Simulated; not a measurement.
**Computed properties of CaTl$_{3}$**

```xyz
4
Lattice="4.7940 0.0000 0.0000 0.0000 4.7940 0.0000 0.0000 0.0000 4.7940" Properties=species:S:1:pos:R:3 pbc="T T T"
Ca    0.0000    0.0000    0.0000
Tl    0.0000    2.3970    2.3970
Tl    2.3970    0.0000    2.3970
Tl    2.3970    2.3970    0.0000
```

Atom numbers follow the list: Ca1, Tl2, Tl3, Tl4.

The cell is COD entry 5910146, as deposited and not checked against the literature; nothing was relaxed. It is an old determination, and later ones may differ.

Spin–orbit coupling is left out, though it moves levels of the heavy atoms by tenths of an eV or more.

Levels of theory: DFT, PBE, all-electron LAPW, scalar-relativistic; DFT, PBE, PAW with the program's default frozen-core files, scalar-relativistic.

For LAPW: a Γ-centred 8×8×8 k mesh, Fermi–Dirac smearing of 0.03 eV, basis error target 0.5 meV/atom, no spin polarisation. PAW takes a cutoff of 420 eV at this cell. The runs share mesh, smearing and spin set-up. Values come from LAPW unless marked.

```
Bader charges (from the PAW run)                                                                                       : Ca1 +1.28, Tl2 -0.43 e
Löwdin charges (with 0.27 e of the cell spilling out of the atomic basis, so their sizes and signs hang on that basis) : Ca1 1.75, Tl2 -0.49 e
Volume per atom                                                                                                        : 27.54 Å³
```

Q: Give the computed value. Band gap.

A: none: with an odd electron count and no spin polarisation the bands can't all be full, a metal in this set-up (spin order or a larger cell could open a gap).

Q: Give the computed value. Density of states at the Fermi level (0.2 eV bin).

A: 2.54 states/eV per cell.

Q: Predict this quantity. Pressure at this cell.

A: 21.7 kbar.

Cost: of two timed runs behind this (inputs of 4 atoms), the shorter took 20 s of wall time and the longer 77 s, on one thread (processor not recorded). The program was a development build.
